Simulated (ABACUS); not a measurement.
# Ni (Fm-3m) in ABACUS: notebook

One crystal, Ni, is run at these levels: TASK, r2SCAN; tasks: single point, relaxation of cell and atoms.

Program: ABACUS 3.10.1. These are calculated values, not measurements. Logs are shortened: lines on timing, memory, paths and dates and some standing lists are left out, and cuts for length are marked.

## Step 1: The structure

It takes space group Fm-3m (No. 225, cubic). Conventional cell: a = 3.475 Å, b = 3.475 Å, c = 3.475 Å, α = 90.00°, β = 90.00°, γ = 90.00°. Ni (site symmetry m-3m) is surrounded by 12 Ni at 2.46 Å.

## Step 2: Single point, TASK, collinear spin, ferromagnetic start

File INPUT:

```
INPUT_PARAMETERS
suffix              Ni
calculation         scf
basis_type          pw
pseudo_dir          ./
symmetry            1
dft_functional      MGGA_X_TASK+LDA_C_PW
ecutwfc             113
pseudo_rcut         7
nspin               2
nbands              20
ks_solver           dav
smearing_method     fd
smearing_sigma      0.00367493
scf_thr             1e-08
scf_nmax            100
mixing_type         broyden
mixing_beta         0.4
cal_force           1
cal_stress          1
mixing_tau          1
out_chg             1
out_pot             2
out_elf             1
```

File STRU:

```
ATOMIC_SPECIES
Ni 58.6934 Ni_ONCV_PBE-1.2.upf

LATTICE_CONSTANT
4.6436225084

LATTICE_VECTORS
0.0000000000 0.7071067812 0.7071067812
0.7071067812 0.0000000000 0.7071067812
0.7071067812 0.7071067812 0.0000000000

ATOMIC_POSITIONS
Cartesian

Ni
0.0
1
0.0000000000 0.0000000000 0.0000000000 1 1 1 mag 1
```

File KPT:

```
K_POINTS
0
Gamma
8 8 8 0 0 0
```

Potentials or basis: SG15 ONCV 1.2 PBE, plane waves.

Launch:

```console
> OMP_NUM_THREADS=1 mpirun -np 4 abacus > log
```

running log:

```text
ABACUS v3.10.1

               Atomic-orbital Based Ab-initio Computation at UStc

 ------------------------------------------------------------------------------------

 READING GENERAL INFORMATION
                           global_out_dir = OUT.Ni/
                           global_in_card = INPUT
                               pseudo_dir = ./
                              orbital_dir =
                                    DSIZE = 4
                                    GSIZE = 1

 READING UNITCELL INFORMATION
                                    ntype = 1
                  lattice constant (Bohr) = 4.64362
              lattice constant (Angstrom) = 2.4573

 READING ATOM TYPE 1
                               atom label = Ni
                      L=0, number of zeta = 1
                      L=1, number of zeta = 1
                      L=2, number of zeta = 1
             number of atom for this type = 1
               magnetization of element 1 = 1

                        TOTAL ATOM NUMBER = 1
CARTESIAN COORDINATES ( UNIT =       4.643622508400 Bohr ).
    atom                   x                   y                   z     mag                  vx                  vy                  vz
tauc_Ni1            0.0000000000        0.0000000000        0.0000000000  1.0000        0.0000000000        0.0000000000        0.0000000000

                          Volume (Bohr^3) = 70.8037
                             Volume (A^3) = 10.492

 Lattice vectors: (Cartesian coordinate: in unit of a_0)
                   +0           +0.707107           +0.707107
            +0.707107                  +0           +0.707107
            +0.707107           +0.707107                  +0
 Reciprocal vectors: (Cartesian coordinate: in unit of 2 pi/a_0)
            -0.707107           +0.707107           +0.707107
            +0.707107           -0.707107           +0.707107
            +0.707107           +0.707107           -0.707107
 The esolver type has been set to : ksdft_pw

                PAO radial cut off (Bohr) = 7

 Read in pseudopotential file is Ni_ONCV_PBE-1.2.upf
                     pseudopotential type = NC
          exchange-correlation functional = PBE
                 nonlocal core correction = 0
                        valence electrons = 18
                                     lmax = 2
                           number of zeta = 0
                     number of projectors = 6
                           L of projector = 0
                           L of projector = 0
                           L of projector = 1
                           L of projector = 1
                           L of projector = 2
                           L of projector = 2
 XC functional updated to : MGGA_X_TASK+LDA_C_PW
          exchange-correlation functional = MGGA_X_TASK+LDA_C_PW
     initial pseudo atomic orbital number = 0
 The readin total magnetization is 1

 SETUP THE ELECTRONS NUMBER
            electron number of element Ni = 18
      total electron number of element Ni = 18
            AUTOSET number of electrons:  = 18
                           occupied bands = 9
                                   NBANDS = 20
                                   NLOCAL = 9

%%%%%%%%%%%%%%%%%%%%%%%%%%%%%%%%%%%%%%%%%%%%%%%%%%%%%%%%%%%%%%%%%%%%%%%%%%%%%%%%%%%%%%%%%%%%%%%%%%%%%%%%%%
 Warning: the number of valence electrons in pseudopotential > 10 for Ni: [Ar] 3d8 4s2
 Pseudopotentials with additional electrons can yield (more) accurate outcomes, but may be less efficient.
 If you're confident that your chosen pseudopotential is appropriate, you can safely ignore this warning.
%%%%%%%%%%%%%%%%%%%%%%%%%%%%%%%%%%%%%%%%%%%%%%%%%%%%%%%%%%%%%%%%%%%%%%%%%%%%%%%%%%%%%%%%%%%%%%%%%%%%%%%%%%

 SETUP THE PLANE WAVE BASIS
 energy cutoff for charge/potential (unit:Ry) = 452
            fft grid for charge/potential = [ 32, 32, 32 ]
                        fft grid division = [ 1, 1, 1 ]
        big fft grid for charge/potential = [ 32, 32, 32 ]
                                     nbxx = 8192
                                     nrxx = 8192

 SETUP PLANE WAVES FOR CHARGE/POTENTIAL
                    number of plane waves = 11575
                         number of sticks = 673

 PARALLEL PW FOR CHARGE/POTENTIAL
     PROC   COLUMNS(POT)             PW
        1            168           2894
        2            168           2893
        3            169           2895
        4            168           2893
 --------------- sum -------------------
        4            673          11575
                            number of |g| = 166
                                  max |g| = 246
                                  min |g| = 1.5

----------- Double Check Mixing Parameters Begin ------------
mixing_type: broyden
mixing_beta: 0.4
mixing_gg0: 1
mixing_gg0_min: 0.1
mixing_beta_mag: 1.6
mixing_gg0_mag: 0
mixing_ndim: 8
----------- Double Check Mixing Parameters End ------------

[... 56 lines left out ...]

                               nkstot now = 29
[... K-POINTS DIRECT COORDINATES: 29 rows ...]

           k-point number in this process = 29
       minimum distributed K point number = 29
[... stars of the k points ...]
                             nks(nspin=2) = 58
                          nkstot(nspin=2) = 58

[... K-POINTS CARTESIAN COORDINATES: 58 rows ...]

[... K-POINTS DIRECT COORDINATES: 58 rows ...]

 SETUP PLANE WAVES FOR WAVE FUNCTIONS
     energy cutoff for wavefunc (unit:Ry) = 113
              fft grid for wave functions = [ 32, 32, 32 ]
                    number of plane waves = 2085
                         number of sticks = 211

 PARALLEL PW FOR WAVE FUNCTIONS
     PROC   COLUMNS(POT)             PW
        1             52            520
        2             53            521
        3             53            522
        4             53            522
 --------------- sum -------------------
        4            211           2085

 SETUP NONLOCAL PSEUDOPOTENTIALS IN PLANE WAVE BASIS
 Ni non-local projectors:
 projector 1 L=0
 projector 2 L=0
 projector 3 L=1
 projector 4 L=1
 projector 5 L=2
 projector 6 L=2
      TOTAL NUMBER OF NONLOCAL PROJECTORS = 18

 Init Non-Local PseudoPotential table :
 Init Non-Local-Pseudopotential done.

                                     npwx = 376

 -------------------------------------------
 SELF-CONSISTENT
 -------------------------------------------
                                 init_chg = atomic

 PW ALGORITHM --------------- ION=   1  ELEC=   1--------------------------------
 Notice: Threshold on eigenvalues was too large.
 hsover_error=0.18 > DRHO=0.166791
 Origin diag ethr = 0.01
 New diag ethr = 0.000926615
          total magnetism (Bohr mag/cell) = 0.865193
       absolute magnetism (Bohr mag/cell) = 0.902297
                        nelec for spin up = 9.4326
                      nelec for spin down = 8.5674

 Density error is 0.16409497453
                          Error Threshold = 0.000926615020192
----------------------------------------------------------
     Energy           Rydberg                 eV
----------------------------------------------------------
 E_KohnSham     -305.5240270085      -4156.8676432210
 E_Harris       -311.9134003604      -4243.7995274573
 E_Fermi        1.8557659812         25.2489914983
----------------------------------------------------------

 PW ALGORITHM --------------- ION=   1  ELEC=   2--------------------------------
          total magnetism (Bohr mag/cell) = 0.716067011188
       absolute magnetism (Bohr mag/cell) = 0.919919515601
                        nelec for spin up = 9.35803350559
                      nelec for spin down = 8.64196649441
[... 171 lines left out ...]
 PW ALGORITHM --------------- ION=   1  ELEC=  13--------------------------------
          total magnetism (Bohr mag/cell) = 0.69555493439
       absolute magnetism (Bohr mag/cell) = 0.918251975018
                        nelec for spin up = 9.3477774672
                      nelec for spin down = 8.6522225328

 Density error is 2.76117262463e-09
                          Error Threshold = 6.73319628115e-11
----------------------------------------------------------
     Energy           Rydberg                 eV
----------------------------------------------------------
 E_KohnSham     -305.9303929069      -4162.3965349124
 E_KS(sigma->0) -305.9299481196      -4162.3904832713
 E_Harris       -305.9303043642      -4162.3953302280
 E_band         -17.2504926001       -234.7049926683
 E_one_elec     -124.0986269731      -1688.4484408105
 E_Hartree      72.0976638386        980.9390406932
 E_xc           -27.7250090915       -377.2181007458
 E_Ewald        -226.2035311064      -3077.6569307670
 E_entropy(-TS) -0.0008895745        -0.0121032824
 E_descf        0.0000000000         0.0000000000
 E_exx          0.0000000000         0.0000000000
 E_Fermi        1.8236525825         24.8120662938
----------------------------------------------------------

 charge density convergence is achieved
 final etot is -4162.3965349 eV
 EFERMI = 24.812066294 eV
The vacuum level is 20.447888376 eV

 STATE ENERGY(eV) AND OCCUPATIONS    NSPIN == 2
SPIN UP :
 1/29 kpoint (Cartesian) = 0.0000 0.0000 0.0000 (365 pws)
       1       -89.1956     0.00195312
       2       -45.8297     0.00195312
       3       -45.8297     0.00195312
       4       -45.8297     0.00195312
       5        13.7346     0.00195312
       6        20.9296     0.00195312
[... 12 lines left out ...]
      19        73.4573        0.00000
      20        73.4573        0.00000
[... 89 lines left out ...]
 6/29 kpoint (Cartesian) = 0.0000 0.0000 0.17678 (358 pws)
       1       -89.1839      0.0117188
       2       -45.8826      0.0117188
       3       -45.8494      0.0117188
       4       -45.8494      0.0117188
       5        14.7398      0.0117188
       6        20.5791      0.0117188
[... 12 lines left out ...]
      19        70.8932        0.00000
      20        75.8493        0.00000

[... levels at 52 further k points ...]

------------------------------------------------------------------------------------------
 TOTAL-FORCE (eV/Angstrom)
------------------------------------------------------------------------------------------
                       Ni1         0.0000000000         0.0000000000         0.0000000000
------------------------------------------------------------------------------------------

----------------------------------------------------------------
 TOTAL-STRESS (KBAR)
----------------------------------------------------------------
      9305.3366482852        -0.0000000000         0.0000000000
        -0.0000000000      9305.3366482852         0.0000000000
        -0.0000000000         0.0000000000      9305.3366482852
----------------------------------------------------------------
 TOTAL-PRESSURE: 9305.336648 KBAR

 --------------------------------------------
 !FINAL_ETOT_IS -4162.3965349124482600 eV
 --------------------------------------------
```

Run time: 22 s. Hardware: 4 MPI ranks of Intel Xeon 6975P-C (Granite Rapids), shared host; peak memory 0.24 GiB.

The run converged, but a check on its numbers failed (symmetry, net force, bounds or a known fault of this set-up), so they aren't taken as properties of the crystal.

Caveat: the k mesh is coarse (spacing up to 0.39 Å⁻¹), so the values aren't converged; the pressure on the cell as given is tens of GPa; the potentials were made for another functional, which shifts forces and pressure.

## Step 3: Relaxation of cell and atoms, TASK, collinear spin, ferromagnetic start

Edit INPUT of step 2 so:

```diff
@@ -2,3 +2,3 @@
 suffix              Ni
-calculation         scf
+calculation         cell-relax
 basis_type          pw
@@ -10,3 +10,3 @@
 nspin               2
-nbands              20
+nbands              14
 ks_solver           dav
@@ -21,4 +21,7 @@
 mixing_tau          1
-out_chg             1
-out_pot             2
-out_elf             1
+relax_nmax          60
+force_thr_ev        0.02
+relax_method        cg
+out_stru            1
+stress_thr          0.5
+kpar                4
```

File STRU:

```
ATOMIC_SPECIES
Ni 58.6934 Ni_ONCV_PBE-1.2.upf

LATTICE_CONSTANT
1.8897261246

LATTICE_VECTORS
0.0000000000 1.7375729330 1.7375729330
1.7375729330 0.0000000000 1.7375729330
1.7375729330 1.7375729330 0.0000000000

ATOMIC_POSITIONS
Cartesian

Ni
0.0
1
0.0000000000 0.0000000000 0.0000000000 1 1 1 mag 1
```

KPT is that of step 2.

Potentials or basis: SG15 ONCV 1.2 PBE, plane waves.

Launch:

```console
> OMP_NUM_THREADS=1 mpirun -np 4 abacus > log
```

Run time: 9.7 min. Hardware: 4 MPI ranks of Intel Xeon 6975P-C (Granite Rapids), shared host; peak memory 0.36 GiB.

It converged, with:

```
Free energy                            : -4149.6955 eV
Relaxed volume                         : 54.99 Å³/atom
Relaxed cell                           : a = 4.268 Å, b = 4.268 Å, c = 4.268 Å, α = 60.00°, β = 60.00°, γ = 60.00°
Space group after relaxing (to 0.05 Å) : Fm-3m (No. 225)
Energy gained by relaxing              : -12701.0 meV/atom
Ionic steps                            : 26
Pressure after relaxing                : 0.0 GPa
Band gap on the k mesh                 : none (metal or under the smearing width)
Net moment                             : 2.00 μB per cell
Absolute moment                        : 2.00 μB per cell
```

The path:
| step | energy change (eV) | largest force (eV/Å) | pressure (GPa) | volume (Å³) |
| --- | --- | --- | --- | --- |
| 1 | 0.0000 | 0.0000 | 930.52 | 10.49 |
| 2 | 190.2964 | 0.0000 | -338.09 | 139.24 |
| 3 | 1.1602 | 0.0000 | 383.38 | 19.76 |
| 4 | 2.2604 | 0.0000 | 250.35 | 28.29 |
| 5 | 30.9573 | 0.0000 | -133.79 | 69.69 |
| 6 | -75841.2499 | 0.0000 | -25008698.78 | 0.67 |
| 7 | 380.0243 | 0.0000 | 30.80 | 3980.56 |
| 8 | 404.9076 | 0.0000 | 30.85 | 3899.37 |
| 9 | 822.1367 | 0.0000 | -78.61 | 573.39 |
| 10 | 283.8618 | 0.0000 | -329.81 | 175.90 |
| 11 | 0.5167 | 0.0000 | 508.74 | 15.83 |
| 12 | 24.4110 | 0.0000 | 6728.25 | 3.52 |
| 13 | 0.6050 | 0.0000 | 1318.50 | 8.50 |
| 14 | -0.0260 | 0.0000 | 819.33 | 11.38 |
| 15 | 1.7247 | 0.0000 | 306.77 | 23.77 |
| 16 | 32.4378 | 0.0000 | -138.79 | 70.29 |
| 17 | 4.0760 | 0.0000 | 142.06 | 39.67 |
| 18 | 6.8051 | 0.0000 | 80.47 | 46.54 |
| 19 | 20.4114 | 0.0000 | -71.19 | 62.40 |
| 20 | 11.3690 | 0.0000 | 15.83 | 53.41 |
| 21 | 15.3640 | 0.0000 | -27.44 | 57.79 |
| 22 | 9.7158 | 0.0000 | 38.17 | 51.22 |
| 23 | 12.5233 | 0.0000 | 2.01 | 54.78 |
| 24 | 12.5229 | 0.0000 | 2.03 | 54.78 |
| 25 | 12.8802 | 0.0000 | -2.01 | 55.19 |
| 26 | 12.7010 | 0.0000 | 0.00 | 54.99 |

Final structure:
```
Ni
1.0
     0.00000   -3.01813   -3.01813
    -3.01813    0.00000   -3.01813
    -3.01813   -3.01813    0.00000
Ni
1
Direct
  0.00000 0.00000 0.00000
```

Levels at points of the mesh, in eV from the Fermi level:
Spin up:
| k point | band 8 | band 9 | band 10 | band 11 | band 12 | band 13 |
| --- | --- | --- | --- | --- | --- | --- |
| (0.00, 0.00, 0.00) | -1.80 | -1.34 | -1.34 | 8.95 | 8.95 | 8.95 |
| (0.50, 0.50, 0.50) | -1.34 | -1.34 | -1.19 | 1.48 | 8.03 | 8.03 |
| (0.50, 0.50, 0.00) | -1.54 | -1.08 | -0.53 | 2.23 | 5.89 | 5.89 |
Spin down:
```csv
k point,band 5,band 6,band 7,band 8,band 9,band 10,band 11,band 12,band 13
"(0.00, 0.00, 0.00)",-1.03,-1.03,-0.15,-0.15,-0.15,0.13,12.62,12.62,12.62
"(0.50, 0.50, 0.50)",-1.02,-1.02,-0.19,-0.06,-0.06,2.70,4.53,11.70,11.70
"(0.50, 0.50, 0.00)",-1.00,-0.83,-0.09,0.02,0.02,3.65,5.40,9.17,9.17
```

Caveat: the k mesh is coarse (spacing up to 0.39 Å⁻¹), so the values aren't converged; the volume moved by over 15 %; the potentials were made for another functional, which shifts forces and pressure.

## Step 4: Single point, r2SCAN, collinear spin, ferromagnetic start

File run_abacus.py:

```python
"""ABACUS run from a structure file: ASE reads it, the script writes STRU, KPT and INPUT."""
import re
import subprocess
from ase.io import read
from ase.units import Bohr

atoms = read("Ni.cif")
atoms = atoms[(-atoms.numbers).argsort(kind="stable")]  # ABACUS lists atoms element by element
pseudo = {'Ni': 'Ni_ONCV_PBE-1.2.upf'}
orbital = {}
magmoms = [1.0]
kmesh = [8, 8, 8]
params = {
    'suffix': 'Ni',
    'calculation': 'scf',
    'basis_type': 'pw',
    'pseudo_dir': './',
    'symmetry': 1,
    'dft_functional': 'MGGA_X_R2SCAN+MGGA_C_R2SCAN',
    'ecutwfc': 113,
    'pseudo_rcut': 10,
    'nspin': 2,
    'nbands': 20,
    'ks_solver': 'dav',
    'smearing_method': 'fd',
    'smearing_sigma': 0.00367493,
    'scf_thr': 1e-08,
    'scf_nmax': 100,
    'mixing_type': 'broyden',
    'mixing_beta': 0.4,
    'cal_force': 1,
    'cal_stress': 1,
    'mixing_tau': 1,
    'out_chg': 1,
    'out_pot': 2,
    'out_elf': 1,
}

symbols = atoms.get_chemical_symbols()
elements = list(dict.fromkeys(symbols))
lines = ["ATOMIC_SPECIES"] + [f"{e} {atoms.get_masses()[symbols.index(e)]:.4f} {pseudo[e]}" for e in elements]
if orbital:
    lines += ["", "NUMERICAL_ORBITAL"] + [orbital[e] for e in elements]
lines += ["", "LATTICE_CONSTANT", f"{1 / Bohr:.10f}", "", "LATTICE_VECTORS"]
lines += [" ".join(f"{x:.10f}" for x in v) for v in atoms.cell]
lines += ["", "ATOMIC_POSITIONS", "Direct"]
for e in elements:
    lines += ["", e, "0.0", str(symbols.count(e))]
    for i, p in enumerate(atoms.get_scaled_positions(wrap=False)):
        if symbols[i] == e:
            mag = "" if magmoms is None else " mag " + " ".join(str(x) for x in (magmoms[i] if isinstance(magmoms[i], list) else [magmoms[i]]))
            lines.append(" ".join(f"{x:.10f}" for x in p) + " 1 1 1" + mag)
open("STRU", "w").write("\n".join(lines) + "\n")
open("KPT", "w").write("K_POINTS\n0\nGamma\n%d %d %d 0 0 0\n" % tuple(kmesh))
open("INPUT", "w").write("INPUT_PARAMETERS\n" + "".join(f"{k:<20s}{v}\n" for k, v in params.items()))

done = subprocess.run(['mpirun', '-np', '4', 'abacus'])
if done.returncode:
    raise SystemExit(done.returncode)
log = open("OUT.Ni/running_scf.log").read()
print("final energy (eV):", re.findall(r"FINAL_ETOT_IS (\S+)", log))
```

File Ni.cif:

```cif
data_Ni
_cell_length_a 2.45729921
_cell_length_b 2.45729921
_cell_length_c 2.45729921
_cell_angle_alpha 60.00000000
_cell_angle_beta 60.00000000
_cell_angle_gamma 60.00000000
_space_group_name_H-M_alt 'P1'
_space_group_name_Hall 'P 1'
_space_group_IT_number 1
loop_
_space_group_symop_operation_xyz
'x,y,z'
loop_
_atom_site_label
_atom_site_type_symbol
_atom_site_symmetry_multiplicity
_atom_site_Wyckoff_symbol
_atom_site_fract_x
_atom_site_fract_y
_atom_site_fract_z
_atom_site_occupancy
Ni1 Ni 1 a 0.0000000000 0.0000000000 0.0000000000 1
```

Launch:

```console
> OMP_NUM_THREADS=1 python run_abacus.py > log
```

Wall time 26 s (4 MPI ranks of Intel Xeon Platinum 8488C (Sapphire Rapids), shared host); peak memory 0.32 GiB.

The run converged. Its results:

```yaml
Free_energy: -4194.7051 eV
Pressure: -0.7 GPa
Band_gap_on_the_k_mesh: none (metal or under the smearing width)
Net_moment: 0.70 μB per cell
Absolute_moment: 0.86 μB per cell
```

Levels at points of the mesh, in eV from the Fermi level:
Spin up:
| k point | band 6 | band 7 | band 8 | band 9 | band 10 | band 11 | band 12 | band 13 |
| --- | --- | --- | --- | --- | --- | --- | --- | --- |
| (0.00, 0.00, 0.00) | -3.06 | -3.06 | -3.06 | -1.71 | -1.71 | 25.13 | 29.59 | 29.59 |
| (0.50, 0.50, 0.50) | -2.99 | -2.99 | -1.06 | -1.06 | -0.30 | 6.05 | 23.53 | 26.60 |
| (0.50, 0.50, 0.00) | -4.94 | -0.97 | -0.97 | -0.95 | 2.70 | 9.84 | 16.00 | 16.00 |
Spin down:
```csv
k point,band 5,band 6,band 7,band 8,band 9,band 10,band 11,band 12,band 13,band 14
"(0.00, 0.00, 0.00)",-9.86,-1.79,-1.79,-1.79,-0.82,-0.82,24.74,29.63,29.63,29.63
"(0.50, 0.50, 0.50)",-4.84,-2.01,-2.01,-0.57,0.17,0.17,6.64,23.28,26.77,26.77
"(0.50, 0.50, 0.00)",-4.82,-3.94,-0.02,0.49,0.49,2.39,10.18,15.98,15.98,20.87
```

Caveat: the k mesh is coarse (spacing up to 0.39 Å⁻¹), so the values aren't converged; the potentials were made for another functional, which shifts forces and pressure.
